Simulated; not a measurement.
**How the vibrations of LiPb change with volume**

These are results of DFT PBEsol, scalar-relativistic, plane waves, PAW, not measurements. Settings: 420 eV plane-wave cutoff, Γ-centred 12×12×12 mesh, Fermi-Dirac smearing of 0.15 eV. No spin polarisation. Phonons by linear response, acoustic sum rule imposed.

Equilibrium structure at this level:
```
CELL_PARAMETERS angstrom
2.48703 1.43589 2.03076
-2.48703 1.43589 2.03076
0.00000 -2.87178 2.03076
ATOMIC_POSITIONS crystal
Li 0.50000 0.50000 0.50000
Pb 0.00000 0.00000 0.00000
```

In a metal, frequencies depend on the k mesh and the smearing, soft modes most. Spin–orbit coupling is left out, which can shift energies with elements as heavy as these.

Cells at 0.98 and 1.02 times the equilibrium volume were relaxed in shape and atoms as far as symmetry leaves them free; γ = −d ln ν / d ln V, modes matched by rank.

Q: Give the optical frequencies at Γ (cm⁻¹) at the three volumes and the mode Grüneisen parameters.

A:
| 0.98 V | V | 1.02 V | γ | degeneracy |
| --- | --- | --- | --- | --- |
| 262 | 255 | 248 | 1.32 | 3 |

Q: What pressures hold the two strained cells, and what bulk modulus follows?

A: 0.75 GPa at 0.98 V and -0.68 GPa at 1.02 V, so B = −dP/d ln V ≈ 36 GPa.

Wall times, where recorded: PBEsol fixed-volume relaxation (2 runs, 2 atoms), 14 s each; PBEsol cell relaxation (2 atoms), 33 s; PBEsol phonon run (3 runs), 88 s to 1.7 min each. They ran on one thread of Arm Neoverse V1. The times give a sense of scale, and aren't a controlled comparison. The hosts were shared with other jobs. The program was a development build.
